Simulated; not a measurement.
# BaCu2Se2: optics inputs, tried as typed, part 3 of 4

Aim: run 4 optics inputs for BaCu2Se2 as typed, and read from each log whether it ends well.

Plane waves, PAW; the settings change from run to run, as each input shows; no spin polarisation; no spin-orbit coupling unless a run is so named.

### Step 4. Input 3

input.yaml

```yaml
crystal:
  lattice:
    - [-2.0186796469, 2.0186796469, 6.5956812737]
    - [2.0186796469, -2.0186796469, 6.5956812737]
    - [2.0186796469, 2.0186796469, -6.5956812737]
  atoms:
    - { symbol: Ba, position: [0.0, 0.0, 0.0] }
    - { symbol: Cu, position: [0.75, 0.25, 0.5] }
    - { symbol: Cu, position: [0.25, 0.75, 0.5] }
    - { symbol: Se, position: [0.3620649044, 0.3620649044, 0.0] }
    - { symbol: Se, position: [0.6379350956, 0.6379350956, 0.0] }
kpoints:
  mp_grid: { grid: [8, 8, 8] }
hamiltonian:
  xc: pbesol
scf:
  occupations: { method: fixed }
output:
  optics:
    e_range: [0, 20]
    de: 0.05
    sigma: 0.05
    scissors: 0.6
    scheme: gaussian
    bands: scf
```

Started as:

```bash
$ dft run input.yaml --threads 2 --pin off --max-ram 29491MiB --backend cpu --events-out ev --progress --plain --runs-dir out
```

Log:

```text
basis.fft_grid_basis auto: the FFT boxes are laid along the combinations [[1, 0, 1], [0, 1, 1], [0, 0, 1]] of the cell's own vectors, 4.037, 4.037 and 7.187 Å long. The dense box has 27×27×50 points. Along the cell's own vectors, as sized, it would have 50×50×50, 3.43 times as many. Of the 16 symmetry operations that the crystal satisfies within crystal.symmetry.tolerance (time reversal apart; of a slab, those that keep its plane) the dense box along the cell's own vectors carries 16, and the one as laid loses 12 of those. basis.fft_grid_basis: typed keeps the cell's own vectors: state it where this run's energies or levels are differenced outside the engine with another run's, or held beside a run that keeps those vectors.
Engine: dft, x86_64-unknown-linux-gnu
Pseudopotentials: kind: paw
Pseudopotential: Ba, paw, valence charge 10, recommended cutoff 420 eV (normal), Ba.paw
Pseudopotential: Cu, paw, valence charge 19, recommended cutoff 420 eV (normal), Cu.paw
Pseudopotential: Se, paw, valence charge 16, recommended cutoff 420 eV (normal), Se.paw
Functional definition: PBEsol
  exchange = pbesol_x
  correlation = pbesol_c
Crystal: 5 atoms, lattice volume = 107.511 Å³
Basis set: ecut = 420 eV, 2099 PW (Γ), FFT grids on a1+a3, a2+a3, a3
Bands: 48, of which v1, the nominal top of the filled ones, is band 40 counted from 1 (39 counted from 0)
Symmetry: 16 space group operations
Space group: I4/mmm (ITA 139), of the structure as read, at distance tolerance 4.8e-5 Å
k-points: 59 of 512
Non-local potential: Ba, projectors of the file, l = 0: 3, l = 1: 2, l = 2: 2, l = 3: 2
Non-local potential: Cu, projectors of the file, l = 0: 3, l = 1: 2, l = 2: 3, l = 3: 1
Non-local potential: Se, projectors of the file, l = 0: 2, l = 1: 2, l = 2: 3, l = 3: 1
PAW form: soft (Blöchl's): semilocal exchange-correlation on the pseudo side does not see the compensation charge
PAW frozen core: Ba, regenerated for the run's functional, and the local potential with it (the file was generated under x = pbe(κ = 0.804, μ = 0.2195149727645171), c = pbe(β = 0.06672455060314922))
PAW frozen core: Cu, regenerated for the run's functional, and the local potential with it (the file was generated under x = pbe(κ = 0.804, μ = 0.2195149727645171), c = pbe(β = 0.06672455060314922))
PAW frozen core: Se, regenerated for the run's functional, and the local potential with it (the file was generated under x = pbe(κ = 0.804, μ = 0.2195149727645171), c = pbe(β = 0.06672455060314922))
PAW one-centre angular grid: Ba, 194 points (default); XC on 64 Gauss nodes
PAW one-centre angular grid: Cu, 590 points (default); XC on 64 Gauss nodes
PAW one-centre angular grid: Se, 590 points (default); XC on 64 Gauss nodes
Initial density: superposition of atomic densities (neutral atoms: chi_scale 0, normalization atom), corrected by the library's trained network
Initial wavefunctions: pseudopotential atomic-orbital guess
Functional: x = pbesol(κ = 0.804, μ = 0.12345679012345678), c = pbesol(β = 0.046)
SCF iter   1: F=—  HF=-29892.982091 eV  |F-HF|=—  |Δ(HF+E_count)|=         —  Δρ=1.13e-2  dr2=8.38e-2  ethr=1.77e-3  ⟨swp⟩=4.4  Hψ=10558  notcnv=0  defer=286
preconditioner: auto → Resta (q_TF=auto, 2.597 Å⁻¹)  ε∞=7.8  [insulator: Δε(μ)=0.295 eV  Ē_g=8.901 eV  n_scr=32 (ndim 8)  ℏωp=23.2 eV  f_vac=0.008  ε∞_Penn≈7.8]
SCF iter   2: F=—  HF=-29892.982194 eV  |F-HF|=—  |Δ(HF+E_count)|=   1.03e-4  Δρ=9.52e-3  dr2=6.66e-2  ethr=1.05e-4  ⟨swp⟩=2.1  Hψ=5802  notcnv=0  defer=346
SCF iter   3: F=—  HF=-29892.965486 eV  |F-HF|=—  |Δ(HF+E_count)|=   1.67e-2  Δρ=1.94e-3  dr2=3.60e-3  ethr=8.32e-5  ⟨swp⟩=2.1  Hψ=4845  notcnv=0  defer=352
SCF iter   4: F=—  HF=-29892.964784 eV  |F-HF|=—  |Δ(HF+E_count)|=   7.02e-4  Δρ=4.31e-4  dr2=2.41e-4  ethr=4.50e-6  ⟨swp⟩=2.0  Hψ=5156  notcnv=0  defer=354
SCF iter   5: F=—  HF=-29892.964793 eV  |F-HF|=—  |Δ(HF+E_count)|=   8.88e-6  Δρ=2.36e-4  dr2=4.55e-5  ethr=3.02e-7  ⟨swp⟩=2.0  Hψ=4468  notcnv=0  defer=287
SCF iter   6: F=—  HF=-29892.964810 eV  |F-HF|=—  |Δ(HF+E_count)|=   1.63e-5  Δρ=2.74e-5  dr2=9.63e-7  ethr=5.69e-8  ⟨swp⟩=2.1  Hψ=4340  notcnv=0  defer=164
SCF iter   7: F=—  HF=-29892.964806 eV  |F-HF|=—  |Δ(HF+E_count)|=   4.07e-6  Δρ=4.52e-5  dr2=1.82e-6  ethr=1.20e-9  ⟨swp⟩=2.0  Hψ=5081  notcnv=0  defer=154
SCF iter   8: F=—  HF=-29892.964805 eV  |F-HF|=—  |Δ(HF+E_count)|=   1.20e-7  Δρ=4.68e-6  dr2=3.98e-8  ethr=1.20e-9  ⟨swp⟩=2.0  Hψ=3557  notcnv=0  defer=154
SCF iter   9: F=—  HF=-29892.964805 eV  |F-HF|=—  |Δ(HF+E_count)|=   3.68e-9  Δρ=1.55e-6  dr2=3.95e-9  ethr=4.98e-11  ⟨swp⟩=2.0  Hψ=5015  notcnv=0  defer=154
SCF iter  10: F=—  HF=-29892.964805 eV  |F-HF|=—  |Δ(HF+E_count)|=  7.09e-10  Δρ=7.12e-7  dr2=4.33e-10  ethr=4.94e-12  ⟨swp⟩=2.0  Hψ=3949  notcnv=0  defer=154
SCF iter  11: F=—  HF=-29892.964805 eV  |F-HF|=—  |Δ(HF+E_count)|=  1.46e-11  Δρ=9.02e-8  dr2=1.21e-11  ethr=1.00e-12  ⟨swp⟩=2.3  Hψ=4625  notcnv=0  defer=154
SCF iter  12: F=-29892.964805 eV  HF=-29892.964805 eV  |F-HF|=3.64e-12  |Δ(HF+E_count)|=    0.00e0  Δρ=2.56e-8  dr2=8.69e-13  ethr=1.00e-12  ⟨swp⟩=12.7  Hψ=13844  notcnv=0
SCF 1 converged in 12 iterations: F = -29892.964805 eV  dr2 = 8.69e-13
Optics k sum: 0 of 59 k-points
[...]
NSCF: frozen V_eff on 1 k-points
NSCF: frozen V_eff on 1 k-points
SCF converged after 12 iterations
Free energy (F): -29892.964805 eV
Harris-Foulkes:  -29892.964805 eV  (|F-HF|=3.64e-12)
Internal energy: -29892.964805 eV  (E = F + TS)
E sigma→0 (E₀):  -29892.964805 eV
Fermi energy:    11.276631 eV
--- Per-component energies (eV) ---
  E_band       = -1600.352523
  E_kinetic    = 1008.627731
  E_local      = -17922.496938  (includes V_loc(G=0)·N_el)
  E_nonlocal   = -323.092296
  E_hartree    = 8365.820944
  E_xc         = -550.717501
  E_vxc        = -561.595386  (∫ρ·V_xc dr)
  E_paw        = -12146.987429  (= ΣΔE_a)
  E_vpaw       = -533.436779  (= ΣTr[D̂ρ^β])
  E_aug_tail   = -0.000678  (compensation charges beyond the density's cutoff)
  E_ewald      = -8326.699376
  E_core_change = 2.580738  (= ΣΔE_core)
  E_smearing   = -0.000000  (= −TS)
  E_closure    = -0.000000  (closes the sum)
  Σ components = -29892.964805   (vs F -29892.964805, Δ=0.00e0)
--- Band table (eV; the first three rows and the last of 59) ---
  k-point 0: bands = ["-100.2811", "-100.2793", "-57.8409", "-57.8383", "-57.8366", "-57.8366", "-57.8226", "-57.8226", "-36.4394", "-36.4394", "-36.4394", "-36.4394", "-36.4370", "-36.4365", "-36.4324", "-36.4323", "-36.4307", "-36.4307", "-16.7454", "-2.7232", "-2.5766", "-1.7246", "-1.7246", "-0.8831", "5.3815", "7.4763", "7.4872", "7.4872", "7.8749", "7.8749", "8.3828", "9.0499", "9.1880", "9.5777", "9.7042", "9.7042", "9.9419", "11.2724", "11.2724", "11.2766", "11.6679", "12.1802", "14.1323", "14.4536", "14.5376", "16.0516", "16.0516", "16.2226"]
  k-point 1: bands = ["-100.2810", "-100.2794", "-57.8407", "-57.8385", "-57.8368", "-57.8344", "-57.8249", "-57.8224", "-36.4394", "-36.4394", "-36.4394", "-36.4394", "-36.4370", "-36.4365", "-36.4324", "-36.4322", "-36.4307", "-36.4307", "-16.7298", "-2.6984", "-2.5919", "-1.8159", "-1.5540", "-1.0197", "5.6219", "7.1335", "7.3800", "7.5033", "7.5109", "7.9341", "8.4632", "9.0642", "9.1900", "9.4949", "9.5020", "9.5067", "10.0388", "10.6472", "10.7081", "11.1838", "12.6522", "13.1503", "14.5446", "14.6269", "14.8787", "15.6689", "16.0617", "16.3461"]
  k-point 2: bands = ["-100.2806", "-100.2797", "-57.8402", "-57.8389", "-57.8373", "-57.8303", "-57.8290", "-57.8220", "-36.4395", "-36.4395", "-36.4394", "-36.4393", "-36.4369", "-36.4364", "-36.4322", "-36.4321", "-36.4308", "-36.4307", "-16.6926", "-2.7768", "-2.2519", "-2.0271", "-1.3694", "-1.3221", "5.7269", "6.4798", "6.9621", "7.5193", "7.5563", "7.9934", "8.6208", "8.9840", "9.0629", "9.1440", "9.3354", "9.3456", "10.0710", "10.2066", "10.4305", "10.8209", "13.2117", "14.1974", "14.2820", "14.7774", "15.1730", "15.1901", "16.2255", "16.7662"]
  k-point 58: bands = ["-100.2811", "-100.2793", "-57.8409", "-57.8383", "-57.8366", "-57.8366", "-57.8226", "-57.8226", "-36.4395", "-36.4395", "-36.4393", "-36.4393", "-36.4370", "-36.4365", "-36.4324", "-36.4323", "-36.4307", "-36.4307", "-16.7452", "-3.0884", "-1.9762", "-1.7248", "-1.7248", "-1.1591", "6.4002", "6.5752", "7.3808", "7.3808", "7.9930", "7.9930", "8.3834", "9.1153", "9.3984", "9.5005", "9.5784", "9.8092", "9.8092", "9.9419", "11.1728", "11.1728", "11.7934", "13.0334", "14.3474", "15.1776", "15.3993", "15.5404", "16.2106", "16.3246"]
```

Run time: 61 s. Hardware: 2 threads of AMD EPYC 7R13 (Zen 3), shared host; peak memory 1.6 GiB.

optics.tsv begins:

```
# eps_inf(xx yy zz) = 9.940237 9.940237 9.829757
# eps_inf_bands = summed_by_request
# eps_inf_summed_bands(xx yy zz) = 9.940237 9.940237 9.829757
# eps2_relative_error = 0.0034
# eps_inf_relative_error = 0.0037
# f_sum_n_eff(xx yy zz) = 18.121486 18.121486 17.983429 of n_electrons = 80.000000
# n_bands = 48
# valid_up_to_ev = 5.368282
# least_direct_gap_ev = 3.912337e-1 at k(fractional) = 0.000000 0.000000 0.000000, k_point = 0, channel = 0, bands = 39 40 (counted from 0)
```

The dielectric function from optics.tsv (yy equals xx), one row in 6 (narrow peaks fall between the rows), cut at 5.3 eV, above which the bands summed leave lines out:

```
E (eV)  ε₂ xx  ε₂ zz  ε₁ xx  ε₁ zz
  0.80   0.00   0.00  11.53  10.53
  1.10   5.68   0.10  13.26  11.51
  1.40   4.08   0.89   8.49  12.66
  1.70   2.90   2.52   8.69  14.24
  2.00   2.29   6.63   9.44  16.69
  2.30   2.40  10.44  11.08  10.89
  2.60   5.73  10.13  14.82   9.02
  2.90  10.83   8.90   9.75   7.47
  3.20  10.30   9.90   6.34   6.32
  3.50   6.30   8.01   5.01   5.21
  3.80   5.68   8.30   7.38   6.52
  4.10   8.75   9.15   7.24   3.23
  4.40   9.98   9.45   5.45   2.45
  4.70   9.99   6.64   2.63   1.50
  5.00   8.13   5.60   2.69   3.83
  5.30   8.58   8.92   2.20   4.03
```

Tallest peaks of ε₂ in the range shown (mean of the periodic axes): 10.2 at 2.90 eV, 10.2 at 3.20 eV, 10.3 at 4.60 eV.

(Continued in part 4 of 4.)
